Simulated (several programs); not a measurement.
## What each method gives for SiO2 (P3_121)

A 9-atom cell of SiO2 started from a crystallographic database, relaxed with r2SCAN in the unnamed code, was computed with several methods. The symmetry is P3_121 (No. 152, trigonal); a = 4.920 Å, c = 5.415 Å in the conventional setting, 12.61 Å³ an atom. Around Si lie 4 O at 1.61–1.62 Å; around O lie 2 Si at 1.61–1.62 Å. Calculated for a static, non-magnetic cell.

```cif
data_structure
_symmetry_space_group_name_H-M 'P 1'
_symmetry_Int_Tables_number 1
_cell_length_a 4.9197
_cell_length_b 4.9197
_cell_length_c 5.4154
_cell_angle_alpha 90.000
_cell_angle_beta 90.000
_cell_angle_gamma 120.000
_cell_volume 113.51
loop_
_atom_site_label
_atom_site_type_symbol
_atom_site_fract_x
_atom_site_fract_y
_atom_site_fract_z
_atom_site_occupancy
Si1 Si 0.53110 0.00000 0.33333 1
Si2 Si 0.00000 0.53110 0.66667 1
Si3 Si 0.46890 0.46890 0.00000 1
O1 O 0.14398 0.41313 0.88221 1
O2 O 0.58687 0.73085 0.21555 1
O3 O 0.26915 0.85602 0.54888 1
O4 O 0.41313 0.14398 0.11779 1
O5 O 0.73085 0.58687 0.78445 1
O6 O 0.85602 0.26915 0.45112 1
```

Gaps and times are for a single point on this cell; volume and bulk modulus come from each method's own relaxation or energy curve at fixed shape, which is too stiff where a cell has free coordinates or axes. Times are rough, from shared hosts (Arm Neoverse V2; NVIDIA H100 80GB HBM3), and each method has its own mesh and cell size. A double dagger marks a value from a curve with shape and coordinates held. PM6 (MOPAC), PM7 (MOPAC), GFN1-xTB (tblite), GFN2-xTB (tblite) treat a cluster of cells at its zone centre, which samples few k points: where these miss a band edge, the gap comes out too large for that reason alone. Gaps from k meshes are read at a limited set of points (mesh, symmetry points, PBE's band edges), so each method's own least gap may be somewhat smaller. Force fields have no electrons; where one was fitted to this phase, its volume and modulus reflect the fit. xTB and the PM methods were fitted mostly to molecules, and can miss a solid's gap by electronvolts. Minimal bases can be far off for gaps. PBE/DZVP lies far from plane-wave PBE here, an effect of basis or sampling. Times of the plane-wave rungs are withheld (a dash), since they come from other jobs, hosts and meshes; the meshes of hybrids and Hartree-Fock don't converge their gaps to the digits shown. GLLB-SC's gap includes the derivative discontinuity. d marks a direct gap, i an indirect one (no mark: not told apart), a dash a value that wasn't computed or didn't pass its checks.

```csv
method,kind,gap (eV),own volume (Å³/atom),bulk modulus (GPa),atoms computed,processor time
SiO.1997.vashishta (LAMMPS),force field,–,12.58,60‡,9,–
SiO.tersoff (LAMMPS),force field,–,13.74,158‡,9,–
GFN1-xTB (tblite),tight binding,9.07,13.37‡,174‡,cluster,–
"light PBE (260 eV, its own mesh)",light plane-wave,5.81 i,–,–,9,2.5 s
GFN2-xTB (tblite),tight binding,7.22,12.73‡,176‡,cluster,–
PM7 (MOPAC),semi-empirical,10.38,12.01‡,241‡,cluster,–
PM6 (MOPAC),semi-empirical,9.78,–,–,cluster,–
PBE/SZV (CP2K),small basis,6.47 i,–,–,9,–
PBE,semilocal,5.95 i,13.35,178‡,9,–
PBE/DZVP (CP2K),small basis,7.13 i,12.99‡,178‡,9,–
r2SCAN,semilocal,6.60 i,12.61,201‡,9,–
PBE0,hybrid,8.55 i,–,–,9,–
GLLB-SC (GPAW),model potential,9.73,–,–,9,–
HSE06,hybrid,7.78 i,–,–,9,–
```

Against HSE06 (7.78 eV) the nearest gap at the points sampled is that of GFN2-xTB (tblite) (-0.56 eV) and the farthest that of PM7 (MOPAC) (+2.60 eV). HSE06 is only a yardstick of convenience: for gaps this wide it usually falls short of measured ones, so a larger value can be the better one.

Volumes against r2SCAN's: SiO.1997.vashishta (LAMMPS) -0.2 %, SiO.tersoff (LAMMPS) +8.9 %, PBE +5.8 %.

Runs without a result: non-self-consistent DFTB (CP2K) (single point).
